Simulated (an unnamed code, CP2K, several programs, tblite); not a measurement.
Energy against volume for Zn2SeS (P-4m2) from a database of computed structures, at fixed shape and fractional coordinates, computed by several methods (PBE and r2SCAN, where shown, with plane waves in the unnamed code); the cell shown is that of r2SCAN. With free coordinates or axes held, a curve is too stiff, and on another method's shape its minimum isn't the method's own volume. Space group P-4m2 (No. 115), tetragonal; conventional cell a = 3.909 Å, c = 5.523 Å, 21.10 Å³ an atom. Zn has 2 S at 2.35 Å and 2 Se at 2.43 Å; Se has 4 Zn at 2.43 Å; S has 4 Zn at 2.35 Å. The values are computed, spin-unpolarised, and not measurements. Energies count from each curve's lowest point; fits are third-order Birch-Murnaghan.

```
CELL_PARAMETERS angstrom
3.90908 0.00000 0.00000
0.00000 3.90908 0.00000
0.00000 0.00000 5.52265
ATOMIC_POSITIONS crystal
Zn 0.50000 0.00000 0.76291
Zn 0.00000 0.50000 0.23709
Se 0.00000 0.00000 0.50000
S 0.50000 0.50000 0.00000
```

PBE, on the shape of its own relaxed cell:
```tsv
V (Å³/atom)	E (meV/atom)
20.488	17.57
21.142	4.24
21.796	0.00
22.450	3.49
23.104	13.50
```
V₀ = 21.81 Å³ an atom and B₀ = 63 GPa.

r2SCAN, on the shape of its own relaxed cell:
```
V (Å³/atom)  E (meV/atom)
     19.832         19.19
     20.465          4.59
     21.098          0.00
     21.731          3.93
     22.364         15.10
```
V₀ = 21.11 Å³ an atom and B₀ = 72 GPa.

GFN1-xTB (tblite), on the shape of the cell shown, as a cluster of 72 atoms at the zone centre:
```csv
V (Å³/atom),E (meV/atom)
18.566,279.12
19.832,144.42
21.098,61.72
22.364,16.82
23.629,0.00
```
This method gives a far smaller gap than DFT in a full basis, or none.
The lowest point is an end point, so the minimum isn't bracketed.

Question: PBE/DZVP (CP2K), on the shape of the cell shown, gives
```csv
V (Å³/atom),E (meV/atom)
18.566,142.89
19.832,49.62
21.098,6.76
22.364,0.00
23.629,21.72
```
What equilibrium volume and bulk modulus follow?

Answer: V₀ = 21.97 Å³ an atom and B₀ = 66 GPa.

Question: PBE/SZV (CP2K), on the shape of the cell shown, gives
```csv
V (Å³/atom),E (meV/atom)
18.566,169.84
19.832,58.90
21.098,7.76
22.364,0.00
23.629,26.31
```
What equilibrium volume and bulk modulus follow?

Answer: V₀ = 21.96 Å³ an atom and B₀ = 79 GPa.

The runs are scalar-relativistic, without spin-orbit coupling.

Wall time of the runs, where recorded: PBE single point in the unnamed code (5 runs, 4 atoms), 3.5 to 4 s each on 2 threads; r2SCAN single point in the unnamed code (5 runs, 4 atoms), 8.3 to 9.6 s each on 2 threads. They ran on Arm Neoverse V1. The hosts were shared, and the unnamed code was a development build.
